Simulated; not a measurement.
# SiC (Moissanite 3C) (F-43m): further runs, part 2 of 2

### Step 3. Phonons, LDA

input.yaml reads:

```yaml
crystal:
  lattice:
    - [0.0, 2.179, 2.179]
    - [2.179, 0.0, 2.179]
    - [2.179, 2.179, 0.0]
  atoms:
    - { symbol: Si, position: [0.0, 0.0, 0.0] }
    - { symbol: C, position: [0.75, 0.75, 0.75] }
hamiltonian:
  xc: lda
  pseudopotentials: { kind: paw }
kpoints:
  mp_grid: { grid: [7, 7, 7] }
scf:
  occupations: { method: fixed }
phonons:
  method: dfpt
  dielectric: true
  rigid_motions: translations
  qmesh: [2, 2, 2]
  temperatures: { t_max: 1000, t_step: 100 }
  qpath:
    path:
      - [[0.0, 0.0, 0.0], [0.5, 0.0, 0.5], [0.5, 0.25, 0.75], [0.375, 0.375, 0.75], [0.0, 0.0, 0.0], [0.5, 0.5, 0.5], [0.625, 0.25, 0.625], [0.5, 0.25, 0.75], [0.5, 0.5, 0.5], [0.375, 0.375, 0.75]]
      - [[0.625, 0.25, 0.625], [0.5, 0.0, 0.5]]
    npoints: 8
```

Potentials or basis: built-in PAW.

On the command line:

```console
> dft run input.yaml --threads 2 --pin off --max-ram 5632MiB --backend cpu --events-out ev --progress --plain --runs-dir out
```

Standard output:

```text
Warning: phonons: the dynamical matrix that this run interpolates holds no multipole term above the dipole-dipole one, and a site of this crystal is no centre of inversion, so its interpolated transverse optical and acoustic branches and sound speeds can stay off near Gamma, and the density of states and the thermodynamics with them. What a run solves at a wave vector of phonons.qpoints, Gamma apart, where the deck admits one, is free of this, and under fd what a larger phonons.supercell samples
Warning: the 7x7x7 k mesh does not hold 7 of the 8 requested q, among them q = (0, 0, -0.5) of phonons.qmesh (the mesh's divisions times q: (0, 0, -3.5)), which it misses. Where each spin channel of the converged state fills one whole number of bands, its own, at every k and k + q (a gapped crystal under scf.occupations.method: fixed, without spin polarisation, is such a state), the run solves such a q all the same, unless at one of those points the solve does not resolve a channel's highest filled band from its lowest empty one, which the run refuses. Under fixed, such a level at k + q alone can be filled evenly and the q solved. (A deck that smears also gets another warning, for the case where the state has partly filled bands and the run refuses instead; the finer mesh named there holds every requested q in both cases.) The frequencies at such a q can be far from converged at a cutoff and a k mesh at which those at every q on the mesh look sound, and no residual printed for that q shows it. By this code's own reading, close to the zone centre a longitudinal mode feels the field of what the charges at that q miss their sum rule by, which dies only as the k mesh converges (phonons.dielectric: true does not show it: what its charges miss the rule by is not the k mesh's). Close to the zone centre an acoustic frequency is small, so that the error which scf.convergence.dr2_threshold leaves can be large beside it, whatever the k mesh. On a coarse k mesh these two do not account for the whole error. At q on the mesh, agreement between cutoffs or with finite displacements says nothing of such a q. Set kpoints.mp_grid.grid to [8, 8, 8] (the nearest finer one of its shape that holds every requested q; a coarser one that holds them is less converged in the k mesh), or request only what the mesh holds: a phonons.qmesh that divides it on every axis, and phonons.qpoints at whole multiples of one over its divisions, as fractions or to nine digits, the zone centre as exact zeros. Or, where the run solves it, keep q and converge basis.ecutwfc and the k mesh at this q itself; a dispersion between mesh points is phonons.qpath's, interpolated from a phonons.qmesh that the k mesh holds. (Under kpoints.mp_grid.kspacing, state the divisions in grid instead.) On the mesh or off it, a q close to the zone centre keeps the error that scf.convergence.dr2_threshold leaves: see that key's entry in the input reference.
Warning: RAYON_NUM_THREADS=2 ignored (pool sized by the plan → 2); use --threads N
Engine: dft, x86_64-unknown-linux-gnu
Pseudopotentials: kind: paw
Pseudopotential: Si, paw, valence charge 4, recommended cutoff 420 eV (normal), Si.paw
Pseudopotential: C, paw, valence charge 4, recommended cutoff 420 eV (normal), C.paw
Functional definition: SPW92
  exchange = slater_x
  correlation = pw_c
Crystal: 2 atoms, lattice volume = 20.692 Å³
Basis set: ecut = 420 eV (smoothed over ±3.0 %; plane waves to 437.0 eV, density to 1747.9 eV), 411 PW (Γ), exchange–correlation on 48×48×48 points (8 copies of the dense FFT grid, shifted against one another)
Bands: 8, of which v1, the nominal top of the filled ones, is band 4 counted from 1 (3 counted from 0)
Symmetry: 24 space group operations
k-points: 64 of 343 (irreducible under 4 space group operations, time reversal used)
Non-local potential: Si, projectors of the file, l = 0: 2, l = 1: 2, l = 2: 2
Non-local potential: C, projectors of the file, l = 0: 2, l = 1: 2, l = 2: 1
PAW form: soft (Blöchl's): semilocal exchange-correlation on the pseudo side does not see the compensation charge
PAW frozen core: Si, regenerated for the run's functional, and the local potential with it (the file was generated under x = pbe(κ = 0.804, μ = 0.2195149727645171), c = pbe(β = 0.06672455060314922))
PAW frozen core: C, regenerated for the run's functional, and the local potential with it (the file was generated under x = pbe(κ = 0.804, μ = 0.2195149727645171), c = pbe(β = 0.06672455060314922))
PAW one-centre angular grid: Si, 110 points (default); XC on 64 Gauss nodes
PAW one-centre angular grid: C, 110 points (default); XC on 64 Gauss nodes
Initial density: superposition of atomic densities (neutral atoms: chi_scale 0, normalization atom), corrected by the library's trained network
Initial wavefunctions: pseudopotential atomic-orbital guess
Functional: x = slater, c = lda
SCF iter   1: F=—  HF=-852.194888 eV  |F-HF|=—  |Δ(HF+E_count)|=         —  Δρ=7.49e-3  dr2=1.19e-2  ethr=1.77e-3  ⟨swp⟩=4.6  Hψ=3625  notcnv=0  defer=113
preconditioner: auto → none  [insulator: Δε(μ)=1.477 eV  Ē_g=13.881 eV  n_scr=0 (ndim 8)  ℏωp=23.1 eV  f_vac=0.000  ε∞_Penn≈3.8]
SCF iter   2: F=—  HF=-852.191649 eV  |F-HF|=—  |Δ(HF+E_count)|=   3.24e-3  Δρ=3.48e-3  dr2=1.22e-3  ethr=1.49e-4  ⟨swp⟩=2.2  Hψ=1196  notcnv=0  defer=120
SCF iter   3: F=—  HF=-852.191321 eV  |F-HF|=—  |Δ(HF+E_count)|=   3.27e-4  Δρ=1.45e-3  dr2=1.72e-4  ethr=1.52e-5  ⟨swp⟩=2.4  Hψ=833  notcnv=0  defer=119
SCF iter   4: F=—  HF=-852.191280 eV  |F-HF|=—  |Δ(HF+E_count)|=   4.15e-5  Δρ=2.65e-4  dr2=6.10e-6  ethr=2.15e-6  ⟨swp⟩=1.0  Hψ=512  notcnv=0  defer=22
SCF iter   5: F=—  HF=-852.191278 eV  |F-HF|=—  |Δ(HF+E_count)|=   1.82e-6  Δρ=1.63e-5  dr2=2.40e-8  ethr=7.62e-8  ⟨swp⟩=1.6  Hψ=642  notcnv=0
SCF iter   6: F=—  HF=-852.191279 eV  |F-HF|=—  |Δ(HF+E_count)|=   8.06e-7  Δρ=1.60e-6  dr2=1.91e-10  ethr=3.00e-10  ⟨swp⟩=2.2  Hψ=713  notcnv=0
SCF iter   7: F=-852.191279 eV  HF=-852.191279 eV  |F-HF|=2.27e-13  |Δ(HF+E_count)|=  4.59e-11  Δρ=4.21e-8  dr2=2.47e-13  ethr=1.25e-12  ⟨swp⟩=6.0  Hψ=2004  notcnv=0
SCF 1 converged in 7 iterations: F = -852.191279 eV  dr2 = 2.47e-13
NSCF: frozen V_eff on 6 k-points
[... 51 lines left out ...]
  k mesh reduced under 4 symmetry operations, with k and −k counted as one. Each operation leaves every solved perturbation unchanged. A smaller set is not considered because the run solves the response to a homogeneous field
  ASR residual: 6.147e-6 → 0.000e0 eV/Å²; symmetrization residual: 9.235e-9 eV/Å²
  ASR residual per site (eV/Å²): 6.15e-6 9.01e-7
  Γ frequencies (cm⁻¹): 0.00 0.00 0.00 779.68 779.68 779.68
  ε∞ (high-frequency dielectric tensor):
        6.978357     0.000000     0.000000
        0.000000     6.978357     0.000000
        0.000000     0.000000     6.978357
  ε⁰ (static dielectric tensor: ions relaxed, cell fixed):
       10.406797    -0.000000     0.000000
       -0.000000    10.406797    -0.000000
        0.000000    -0.000000    10.406797
  ε⁰ − ε∞ (ionic part):
        3.428439    -0.000000     0.000000
       -0.000000     3.428439    -0.000000
        0.000000    -0.000000     3.428439
  softest optical mode at Γ: 779.68 cm⁻¹; the repairs (sum rule, projections) moved no ω² at Γ by more than (0.25 cm⁻¹)²
  Born effective charges Z* (e; rows j = field, columns β = displacement):
    site 0:
         2.71539   -0.00000    0.00000
         0.00000    2.71539    0.00000
        -0.00000    0.00000    2.71539
    site 1:
        -2.71539    0.00000   -0.00000
        -0.00000   -2.71539   -0.00000
         0.00000   -0.00000   -2.71539
  Z* charge neutrality: 9.292e-4 e pre-enforcement
  solved inside a basis spanned on kpoints, on 8×8×8 k-points, its susceptibility summed on 12×12×12: ε∞ is read to err by 5.5e-2, Z* by 1.8e-2 e (field_mesh: kpoints solves on kpoints); Z* is corrected for what the basis lacks
  optical modes at Γ without the LO–TO term, one row a degenerate level:
      ω (cm⁻¹)  modes    IR ((D/Å)²/amu)
        779.68      3            60.6591
  optical modes at Γ + LO–TO along q̂ = [1.0000, 0.0000, 0.0000]:
      ω (cm⁻¹)  modes    IR ((D/Å)²/amu)
        779.68      2            40.4394
        952.14      1            20.2197
  optical modes at Γ + LO–TO along q̂ = [0.0000, 1.0000, 0.0000]:
      ω (cm⁻¹)  modes    IR ((D/Å)²/amu)
        779.68      2            40.4394
        952.14      1            20.2197
  optical modes at Γ + LO–TO along q̂ = [0.0000, 0.0000, 1.0000]:
      ω (cm⁻¹)  modes    IR ((D/Å)²/amu)
        779.68      2            40.4394
        952.14      1            20.2197
--- Phonons (arbitrary-q DFPT): 3 irreducible q on the 2×2×2 mesh ---
  q = [0.0000, 0.0000, 0.0000] (star 1, of the zone-centre solve; hermiticity 9.82e-10, symmetrization 4.19e-15): -0.00 -0.00 0.00 779.68 779.68 779.68
  q = [0.0000, 0.0000, -0.5000] (star 4, 6 solved perturbations on 343 of 343 k-point pairs, because it does not carry the k mesh onto itself; hermiticity 7.17e-9, symmetrization 5.22e-7): 260.09 260.09 604.35 751.62 751.62 820.12
  q = [0.0000, -0.5000, -0.5000] (star 3, 6 solved perturbations on 343 of 343 k-point pairs, because it does not carry the k mesh onto itself; hermiticity 5.90e-9, symmetrization 5.00e-9): 364.31 364.31 625.00 744.15 744.15 809.24
  sum rule: each row above includes the acoustic sum rule's correction from the zone centre's row sums; it moved no ω² by more than (0.24 cm⁻¹)²
  mesh force constants: q→R imaginary residual 2.69e-17; ASR residual 6.147e-6 → 0.000e0 eV/Å²; symmetrization residual 1.776e-14 eV/Å²
  interpolated dispersion: 83 rows × 6 modes
  density of states and harmonic sums: on the 24×24×24 q-mesh, interpolated from the force constants of a 2×2×2 supercell (with the dipole–dipole term)
  largest difference from the sums on the solved wave vectors: F 3.20e-2 eV, S 6.48e-5 and C_V 3.18e-5 eV/K
  zero-point energy: 0.216286 eV/cell   skipped modes (ω ≤ 0): 3   left out of the sums: 3.62e-5 of the cell's modes: C_V's classical limit lies that fraction below 3 k_B per atom; for a crystal, a wire or a layer, F and S can be off by more, and a phonons.interpolated_qmesh denser along its periods is the remedy for the sampling
```

Run time: 39 s. Hardware: 2 threads of Intel Xeon at 2.70GHz, shared host; peak memory 0.49 GiB.

What came out:

| Quantity | Value |
| --- | --- |
| Free energy | -852.1913 eV |
| Band gap on the k mesh | 1.55 eV, indirect (least direct gap 4.64 eV) |
| Electronic dielectric tensor (diagonal) | 6.98 |
| Born charges (mean of the diagonal) | Si +2.72; C -2.72 e |
| Highest phonon frequency, LO-TO splitting left out | 820 cm⁻¹ |
| Static dielectric tensor (diagonal) | 10.41 |

Levels at points of the mesh, in eV from the valence-band top:
| k point | band 1 | band 2 | band 3 | band 4 | band 5 | band 6 | band 7 | band 8 |
| --- | --- | --- | --- | --- | --- | --- | --- | --- |
| (0.00, 0.00, 0.00) | -15.32 | 0.00 | 0.00 | 0.00 | 6.27 | 7.20 | 7.20 | 7.20 |

Phonon frequencies in cm⁻¹ (negative: imaginary):
```tsv
q point	frequencies
(0.000, 0.000, 0.000)	0 0 0 780 780 780
(0.000, 0.000, -0.500)	260 260 604 752 752 820
(0.000, -0.500, -0.500)	364 364 625 744 744 809
```

Electronic dielectric tensor:
```
6.98 0.00 0.00
0.00 6.98 0.00
0.00 0.00 6.98
```

Born effective charge tensors (e):
atom 1, Si
```
2.72 0.00 0.00
0.00 2.72 0.00
0.00 0.00 2.72
```
atom 2, C
```
-2.72  0.00  0.00
 0.00 -2.72  0.00
 0.00  0.00 -2.72
```

Static dielectric tensor, electrons and zone-centre modes:
```
10.41  0.00  0.00
 0.00 10.41  0.00
 0.00  0.00 10.41
```

Caveat: odd divisions of the mesh miss points on the zone boundary, where band edges often lie, so the gap on the mesh can be too wide; the q mesh is small, so phonon branches between its points and thermal values are rough; the PAW data sets come from PBE, with cores solved anew for the run's functional, which leaves a small shift of forces and pressure.

### Step 4. Elastic constants, LDA

input.yaml reads:

```yaml
crystal:
  lattice:
    - [0.0, 2.179, 2.179]
    - [2.179, 0.0, 2.179]
    - [2.179, 2.179, 0.0]
  atoms:
    - { symbol: Si, position: [0.0, 0.0, 0.0] }
    - { symbol: C, position: [0.75, 0.75, 0.75] }
hamiltonian:
  xc: lda
  pseudopotentials: { kind: paw }
kpoints:
  mp_grid: { grid: [7, 7, 7] }
scf:
  occupations: { method: fixed }
output:
  forces: true
  stress: true
elastic:
  mode: relaxed_ion
  stencil: two_point
```

On the command line:

```console
> dft run input.yaml --threads 2 --pin off --max-ram 5632MiB --backend cpu --events-out ev --progress --plain --runs-dir out
```

Wall time 4.2 s (2 threads of Intel Xeon at 2.70GHz, shared host); peak memory 0.33 GiB.

It converged, with:

* Free energy: -852.1913 eV
* Pressure: -4.4 GPa
* Band gap on the k mesh: 1.55 eV, indirect (least direct gap 4.64 eV)
* Elastic constants C11, C12, C44: 386, 126, 243 GPa
* Voigt bulk modulus: 213 GPa

Levels at points of the mesh, in eV from the valence-band top:
| k point | band 1 | band 2 | band 3 | band 4 | band 5 | band 6 | band 7 | band 8 |
| --- | --- | --- | --- | --- | --- | --- | --- | --- |
| (0.00, 0.00, 0.00) | -15.32 | 0.00 | 0.00 | 0.00 | 6.27 | 7.20 | 7.20 | 7.20 |

Elastic tensor in Voigt notation (GPa, in the Cartesian axes of the cell as first typed):
```
386 126 126   0   0   0
126 386 126   0   0   0
126 126 386   0   0   0
  0   0   0 243   0   0
  0   0   0   0 243   0
  0   0   0   0   0 243
```

Caveat: the cell is more than 3 GPa from zero pressure, which shifts response properties; odd divisions of the mesh miss points on the zone boundary, where band edges often lie, so the gap on the mesh can be too wide; the pressure holds a Pulay correction of +0.4 GPa for the finite cutoff; the PAW data sets come from PBE, with cores solved anew for the run's functional, which leaves a small shift of forces and pressure.

### Step 5. Overview

```tsv
task	level	q mesh	points for each segment of the path	atoms under strain	gap on the mesh (eV)
phonons	PBE	2 × 2 × 2	8	-	1.60
phonons	LDA	2 × 2 × 2	8	-	1.55
elastic constants	LDA	-	-	relaxed	1.55
```

Alike in all rows: potentials or basis built-in PAW; no spin polarisation; cell as given; k mesh 7 × 7 × 7; cutoff (eV) 420; smearing fixed.

On the cell as given the gap runs from 1.55 eV (LDA) to 1.60 eV (PBE).

Caveats: odd divisions of the mesh miss points on the zone boundary, where band edges often lie, so the gap on the mesh can be too wide; the PAW data sets come from PBE, with cores solved anew for the run's functional, which leaves a small shift of forces and pressure (some runs); the cell is more than 3 GPa from zero pressure, which shifts response properties (some runs).

Absolute energies hang on the potentials; compare differences alone.

### Step 6. Against experiment

Step 2. The gap isn't set beside the deposited one, since this odd mesh misses points on the zone boundary. Measured high-frequency dielectric constant of SiC: 6.49 (quoted in “Infrared properties of SiC particles”, 1999, arxiv:astro-ph/9903031). This calculation gives 6.96 (+7.3 %).

Step 3. The gap isn't set beside the deposited one, since this odd mesh misses points on the zone boundary. A measured high-frequency dielectric constant of SiC is 6.49 (quoted in “Infrared properties of SiC particles”, 1999, arxiv:astro-ph/9903031); the calculated 6.98 misses it by +7.5 %.

Step 4. The gap isn't set beside the deposited one, since this odd mesh misses points on the zone boundary.
